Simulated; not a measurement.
# TiPt: the cost of one run

Program: an electronic-structure code. Level of theory: DFT PBE, scalar-relativistic, plane waves, PAW. These are calculated values, not measurements.

1 further run of the same task is left out (set aside as unsound or not needed).

## Step 1: The starting structure

The structure is cubic, space group Pm-3m (No. 221). The conventional cell has a = 3.179 Å, b = 3.179 Å, c = 3.179 Å, α = 90.00°, β = 90.00°, γ = 90.00°. Ti (site symmetry m-3m) is surrounded by 8 Pt at 2.75 Å. Pt (site symmetry m-3m) is surrounded by 8 Ti at 2.75 Å.

As a file:

```
Ti Pt
1.0
     3.17929    0.00000    0.00000
     0.00000    3.17929    0.00000
     0.00000    0.00000    3.17929
Ti Pt
1 1
Direct
  0.50000 0.50000 0.50000
  0.00000 0.00000 0.00000
```

This cell was relaxed beforehand with the same method: volume 16.07 Å³/atom, gap on the mesh none (metal).

## Step 2: Bulk reference on the slab's mesh

Input file input.yaml:

```yaml
crystal:
  lattice:
    - [3.1792914432, 0.0, 0.0]
    - [0.0, 3.1792914432, 0.0]
    - [0.0, 0.0, 3.1792914432]
  atoms:
    - { symbol: Ti, position: [0.5, 0.5, 0.5] }
    - { symbol: Pt, position: [0.0, 0.0, 0.0] }
basis:
  ecutwfc: 420
kpoints:
  mp_grid: { grid: [11, 11, 11] }
hamiltonian:
  xc: pbe
scf:
  occupations: { method: gaussian, width: 0.1 }
output:
  forces: true
  stress: true
  eigenvalues: true
```

What time and memory should one allow on 1 thread of an Arm CPU, shared host?

About 2.1 s, with a peak of 0.32 GiB.
